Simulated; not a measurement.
How FeSe2 converges under different mixers and occupations

System: FeSe2, a measured crystal structure (space group Pnnm); the cell holds 6 atoms. Source: COD entry 9012551, which need not be the ambient phase.

```xyz
6
Lattice="4.8002 0.0000 0.0000 0.0000 5.7823 0.0000 0.0000 0.0000 3.5834" Properties=species:S:1:pos:R:3 pbc="T T T"
Fe    0.0000    0.0000    0.0000
Fe    2.4001    2.8912    1.7917
Se    1.0210    2.1400    0.0000
Se    3.7792    3.6423    0.0000
Se    3.4211    0.7511    1.7917
Se    1.3791    5.0312    1.7917
```

Site labels below count the atoms in this order, from 1.

Method: DFT, PBE, PAW, plane waves, scalar-relativistic.

```yaml
plane_wave_cutoff: 420 eV
k_point_mesh: 5×4×6 (Γ-centred)
occupations: Gaussian smearing, 0.03 eV
valence_electrons: 96
spin: off
```

The starting density is a sum of atomic densities corrected by a trained network, so it is already close to self-consistency.

Gaps of semilocal functionals run low against measured ones.

Launched as:
```sh
dft run input.yaml --threads 2 --pin off --max-ram 5120MiB --backend cpu --events-out ev --progress --plain --runs-dir out
```

Machine: 2 threads of AMD EPYC 7R13 Processor (Zen 3), with other jobs on the host.

Each row changes the named settings. The search for lower states is off throughout, and rows that name a mixer don't switch to direct minimisation unless they say so. “A, then B” is a new run with the settings A changed by B. Counts include iterations that the program adds to test a close or to solve more bands, and some failed runs stop two short of their limit.

| settings | iteration limit | outcome | wall time (s) | result against the default run |
| --- | --- | --- | --- | --- |
| default SCF settings | default | converged in 7 iterations | 7.5 | reference |
| negative β | default | input refused | 0.03 | invalid value for `scf.mixing.beta`: must be finite and in (0, 1]; got -0.3 |
| linear mixing, β 0.3, no preconditioner | 100 | not converged after 100 iterations | 85 | cycles |
| linear mixing, β 0.3, no preconditioner, then mixing history raised to 8 | 100 | converged in 7 iterations | 4.3 | the same free energy |
| linear mixing, β 0.3, no preconditioner, then a switch to direct minimisation allowed after 20 iterations, with a limit of 100 | 100 | converged in 28 iterations | 67 | the same free energy |
| linear mixing, β 0.3, no preconditioner, then β lowered to 0.075 | 100 | converged in 68 iterations | 26 | the same free energy |
| linear mixing, β 0.3, no preconditioner, then Kerker preconditioner added | 100 | converged in 26 iterations | 10 | the same free energy |
| Broyden, β 0.3, preconditioner Resta | 100 | converged in 8 iterations | 5.4 | the same free energy |
| Broyden, β 0.7, history 2, no preconditioner | 100 | converged in 8 iterations | 7 | the same free energy |
| MSR1 mixing, preconditioner Kerker | 100 | converged in 8 iterations | 7.4 | the same free energy |
| 1 band beyond the filled ones | 100 | converged in 8 iterations | 7.4 | the same free energy |
| k-point mesh 3x2x3 | 100 | converged in 8 iterations | 2.2 | free energy shifted by +5.3 meV/atom, forces change by up to 0.080 eV/Å, pressure 0.5 GPa against 0.4 |
| fixed occupations | 100 | converged in 8 iterations | 6.8 | free energy unchanged, zero-width estimate unchanged |
| Fermi–Dirac width 0.001 eV, no switch to direct minimisation | 100 | converged in 8 iterations | 6.6 | free energy unchanged, zero-width estimate unchanged |
| Fermi–Dirac width 0.003 eV, no switch to direct minimisation | 100 | converged in 8 iterations | 5.6 | free energy unchanged, zero-width estimate unchanged |

With the default settings (MSR1 mixing, preconditioner Resta) the run converges, with a gap of 0.33 eV on the k-mesh. At the default threshold and band count the same state takes 7 iterations at best (“default SCF settings”) and 68 at worst (“linear mixing, β 0.3, no preconditioner, then β lowered to 0.075”). 2 of 15 runs gave no result.
